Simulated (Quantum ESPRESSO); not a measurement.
TaF3:

```
Ta F
1.0
     3.90120    0.00000    0.00000
     0.00000    3.90120    0.00000
     0.00000    0.00000    3.90120
Ta F
1 3
Direct
  0.00000 0.00000 0.00000
  0.00000 0.00000 0.50000
  0.00000 0.50000 0.00000
  0.50000 0.00000 0.00000
```

```yaml
Program: Quantum ESPRESSO 7.5
Task: phonons
Functional: PBE
Potentials_or_basis: GBRV 1.5 PBE
Cutoff: 762 eV
Density_cutoff: 6095 eV
k_mesh: 7 × 7 × 7
Occupations: cold, width 0.136 eV
Spin: no spin polarisation
Mixing_beta: 0.5
Most_SCF_iterations: 120
SCF_threshold: 8e-10 Ry
```

The cell and the atoms were relaxed first, to 17.54 Å³/atom (a = 4.124 Å, b = 4.124 Å, c = 4.124 Å, α = 90.00°, β = 90.00°, γ = 90.00°), and the response was taken there.

Q: Where do the zone-centre optical modes lie?

A: T2u at 224 cm⁻¹ (silent); T1u at 258 cm⁻¹ (IR); T1u at 523 cm⁻¹ (IR).

Optical modes at Γ, degenerate ones joined:
```
cm⁻¹  components  symmetry  active in
 224           3       T2u     silent
 258           3       T1u         IR
 523           3       T1u         IR
```

Caveat: the mesh is thin for the phonons of a metal; the volume moved by over 15 % at a fixed basis, so the end points are rough.

Run time: the PBE phonon run behind this took 17 min of wall time on one thread of Arm Neoverse V2. The host was shared with other jobs, which can slow a run.
